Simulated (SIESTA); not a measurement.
# NbW (Cmmm) in SIESTA: a series of runs, part 2 of 2

SIESTA 5.4.2. Earlier steps stand in the parts before.

### Step 7. Single point, PBE, 17.93 Å³/atom

NbW.fdf reads:

```
SystemName                      NbW
SystemLabel                     NbW
NumberOfSpecies                 2
NumberOfAtoms                   2
%block ChemicalSpeciesLabel
  1  74 W
  2  41 Nb
%endblock ChemicalSpeciesLabel

LatticeConstant                 1.0 Ang
%block LatticeVectors
     1.6491516027    -2.3182190990     0.0000000000
     1.6491516027     2.3182190990     0.0000000000
     0.0000000000     0.0000000000     4.6886841231
%endblock LatticeVectors
AtomicCoordinatesFormat         Fractional
%block AtomicCoordinatesAndAtomicSpecies
     0.5000000000     0.5000000000     0.5000000000  1  W
     0.0000000000     0.0000000000     0.0000000000  2  Nb
%endblock AtomicCoordinatesAndAtomicSpecies

%block kgrid.MonkhorstPack
   10   0   0  0.0
    0  10   0  0.0
    0   0   6  0.0
%endblock kgrid.MonkhorstPack
XC.Functional                   GGA
XC.Authors                      PBE
PAO.BasisSize                   DZP
PAO.EnergyShift                 0.003 Ry
Mesh.Cutoff                     800 Ry
OccupationFunction              FD
ElectronicTemperature           0.05 eV
MaxSCFIterations                120
SCF.MustConverge                false
SCF.Mixer.Method                Pulay
SCF.Mixer.Weight                0.25
SCF.Mixer.History               8
SCF.DM.Tolerance                5.0e-05
SCF.H.Tolerance                 1.0e-03 eV
WriteForces                     true
Charge.Mulliken                 end
%block PAO.Basis
  W 5
  n=5 0 2
    3.045 0.000
  n=6 0 2
    7.641 0.000
  n=5 1 2
    3.655 0.000
  n=6 1 1
    7.641
  n=5 2 2
    6.655 0.000
  Nb 5
  n=4 0 2
    3.366 0.000
  n=5 0 2
    9.205 0.000
  n=4 1 2
    3.905 0.000
  n=5 1 1
    9.205
  n=4 2 2
    7.356 0.000
%endblock PAO.Basis
```

Command:

```sh
$ siesta NbW.fdf > NbW.out 2>&1
```

Results (log left out):

```yaml
Free_energy: -3758.3741 eV
Pressure: -9.9 GPa
Band_gap_on_the_k_mesh: none (metal or under the smearing width)
```

Caveat: short orbitals over semicore shells can move pressures by several GPa; the basis of atomic orbitals isn't converged, which shifts pressures, moduli and gaps.

### Step 8. Equation of state, PBE

Potentials or basis: PseudoDojo 0.4 standard (PBE files), DZP (energy shift 0.003 Ry; two zetas on semicore shells).

This step only gathers the single runs of the series.

What came out:

```yaml
Equilibrium_volume: 17.13 Å³/atom
Bulk_modulus_at_fixed_shape_and_positions: 239 GPa
Pressure_derivative_of_the_bulk_modulus: 4.2
```

Energy against volume, from the lowest point:
| volume (Å³/atom) | energy (meV/atom) |
| --- | --- |
| 15.896 | 74.93 |
| 16.234 | 37.78 |
| 16.572 | 13.74 |
| 16.911 | 1.54 |
| 17.249 | 0.00 |
| 17.587 | 8.12 |
| 17.925 | 24.92 |

Caveat: short orbitals over semicore shells can move pressures by several GPa; the cell was scaled at fixed shape and fractional positions, which overstates the stiffness of a crystal with free parameters, most of all of layers and chains; the basis of atomic orbitals isn't converged, which shifts pressures, moduli and gaps. The run has no spin-orbit coupling, so splittings on W are missing.

### Step 9. Single point, PBEsol, 15.90 Å³/atom

NbW.fdf, as its differences from that of step 7:

```diff
@@ -11,5 +11,5 @@
 %block LatticeVectors
-     1.6491516027    -2.3182190990     0.0000000000
-     1.6491516027     2.3182190990     0.0000000000
-     0.0000000000     0.0000000000     4.6886841231
+     1.5844112251    -2.2272132877     0.0000000000
+     1.5844112251     2.2272132877     0.0000000000
+     0.0000000000     0.0000000000     4.5046214937
 %endblock LatticeVectors
@@ -27,3 +27,3 @@
 XC.Functional                   GGA
-XC.Authors                      PBE
+XC.Authors                      PBEsol
 PAO.BasisSize                   DZP
@@ -47,3 +47,3 @@
   n=6 0 2
-    7.641 0.000
+    7.595 0.000
   n=5 1 2
@@ -51,5 +51,5 @@
   n=6 1 1
-    7.641
+    7.595
   n=5 2 2
-    6.655 0.000
+    6.615 0.000
   Nb 5
@@ -58,3 +58,3 @@
   n=5 0 2
-    9.205 0.000
+    9.113 0.000
   n=4 1 2
@@ -62,5 +62,5 @@
   n=5 1 1
-    9.205
+    9.113
   n=4 2 2
-    7.356 0.000
+    7.312 0.000
 %endblock PAO.Basis
```

Potentials or basis: PseudoDojo 0.4 standard (PBEsol files), DZP (energy shift 0.003 Ry; two zetas on semicore shells).

Command:

```sh
$ siesta < NbW.fdf > NbW.out 2>&1
```

It converged, with:

| Item | Value |
| --- | --- |
| Free energy | -3756.8576 eV |
| Pressure | 12.8 GPa |
| Band gap on the k mesh | none (metal or under the smearing width) |

Caveat: short orbitals over semicore shells can move pressures by several GPa; the basis of atomic orbitals isn't converged, which shifts pressures, moduli and gaps.

### Step 10. Single point, PBEsol, 16.23 Å³/atom

NbW.fdf, as its differences from that of step 9:

```diff
@@ -11,5 +11,5 @@
 %block LatticeVectors
-     1.5844112251    -2.2272132877     0.0000000000
-     1.5844112251     2.2272132877     0.0000000000
-     0.0000000000     0.0000000000     4.5046214937
+     1.5955694183    -2.2428984051     0.0000000000
+     1.5955694183     2.2428984051     0.0000000000
+     0.0000000000     0.0000000000     4.5363452254
 %endblock LatticeVectors
```

Command:

```sh
$ siesta < NbW.fdf > NbW.out 2>&1
```

The run converged. Its results:

```yaml
Free_energy: -3756.8984 eV
Pressure: 6.6 GPa
Band_gap_on_the_k_mesh: none (metal or under the smearing width)
```

Caveat: short orbitals over semicore shells can move pressures by several GPa; the basis of atomic orbitals isn't converged, which shifts pressures, moduli and gaps.

### Step 11. Single point, PBEsol, 16.57 Å³/atom

NbW.fdf, as its differences from that of step 10:

```diff
@@ -11,5 +11,5 @@
 %block LatticeVectors
-     1.5955694183    -2.2428984051     0.0000000000
-     1.5955694183     2.2428984051     0.0000000000
-     0.0000000000     0.0000000000     4.5363452254
+     1.6065736930    -2.2583671588     0.0000000000
+     1.6065736930     2.2583671588     0.0000000000
+     0.0000000000     0.0000000000     4.5676313536
 %endblock LatticeVectors
```

Command:

```sh
$ siesta < NbW.fdf > NbW.out 2>&1
```

It converged, with:

| Item | Value |
| --- | --- |
| Free energy | -3756.9141 eV |
| Pressure | 1.0 GPa |
| Band gap on the k mesh | none (metal or under the smearing width) |

Caveat: short orbitals over semicore shells can move pressures by several GPa; the basis of atomic orbitals isn't converged, which shifts pressures, moduli and gaps.

### Step 12. Single point, PBEsol, 17.25 Å³/atom

NbW.fdf, as its differences from that of step 11:

```diff
@@ -11,5 +11,5 @@
 %block LatticeVectors
-     1.6065736930    -2.2583671588     0.0000000000
-     1.6065736930     2.2583671588     0.0000000000
-     0.0000000000     0.0000000000     4.5676313536
+     1.6281410142    -2.2886844295     0.0000000000
+     1.6281410142     2.2886844295     0.0000000000
+     0.0000000000     0.0000000000     4.6289491584
 %endblock LatticeVectors
```

Potentials or basis: PseudoDojo 0.4 standard (PBEsol files), DZP (energy shift 0.003 Ry; two zetas on semicore shells).

Command:

```sh
$ siesta < NbW.fdf > NbW.out 2>&1
```

Results (log left out):

| Quantity | Value |
| --- | --- |
| Free energy | -3756.8803 eV |
| Pressure | -8.6 GPa |
| Band gap on the k mesh | none (metal or under the smearing width) |

Caveat: short orbitals over semicore shells can move pressures by several GPa; the basis of atomic orbitals isn't converged, which shifts pressures, moduli and gaps.

### Step 13. Single point, PBEsol, 17.59 Å³/atom

NbW.fdf, as its differences from that of step 12:

```diff
@@ -11,5 +11,5 @@
 %block LatticeVectors
-     1.6281410142    -2.2886844295     0.0000000000
-     1.6281410142     2.2886844295     0.0000000000
-     0.0000000000     0.0000000000     4.6289491584
+     1.6387136547    -2.3035464332     0.0000000000
+     1.6387136547     2.3035464332     0.0000000000
+     0.0000000000     0.0000000000     4.6590081120
 %endblock LatticeVectors
```

Command:

```sh
$ siesta NbW.fdf > NbW.out 2>&1
```

The run converged. Its results:

* Free energy: -3756.8350 eV
* Pressure: -12.7 GPa
* Band gap on the k mesh: none (metal or under the smearing width)

Caveat: short orbitals over semicore shells can move pressures by several GPa; the basis of atomic orbitals isn't converged, which shifts pressures, moduli and gaps.

### Step 14. Single point, PBEsol, 17.93 Å³/atom

NbW.fdf, as its differences from that of step 13:

```diff
@@ -11,5 +11,5 @@
 %block LatticeVectors
-     1.6387136547    -2.3035464332     0.0000000000
-     1.6387136547     2.3035464332     0.0000000000
-     0.0000000000     0.0000000000     4.6590081120
+     1.6491516027    -2.3182190990     0.0000000000
+     1.6491516027     2.3182190990     0.0000000000
+     0.0000000000     0.0000000000     4.6886841231
 %endblock LatticeVectors
```

Command:

```sh
$ siesta < NbW.fdf > NbW.out 2>&1
```

Results (log left out):

- Free energy: -3756.7734 eV
- Pressure: -16.4 GPa
- Band gap on the k mesh: none (metal or under the smearing width)

Caveat: short orbitals over semicore shells can move pressures by several GPa; the basis of atomic orbitals isn't converged, which shifts pressures, moduli and gaps.

### Step 15. Equation of state, PBEsol

Potentials or basis: PseudoDojo 0.4 standard (PBEsol files), DZP (energy shift 0.003 Ry; two zetas on semicore shells).

No new run: the results of the series are fitted here.

Results:

- Equilibrium volume: 16.63 Å³/atom
- Bulk modulus at fixed shape and positions: 257 GPa
- Pressure derivative of the bulk modulus: 4.2

Energy against volume, from the lowest point:
```tsv
volume (Å³/atom)	energy (meV/atom)
15.896	28.23
16.234	7.87
16.572	0.00
16.911	3.40
17.249	16.92
17.587	39.55
17.925	70.36
```

Caveat: short orbitals over semicore shells can move pressures by several GPa; the cell was scaled at fixed shape and fractional positions, which overstates the stiffness of a crystal with free parameters, most of all of layers and chains; the basis of atomic orbitals isn't converged, which shifts pressures, moduli and gaps. Spin-orbit coupling is left out, which matters for the levels of W.
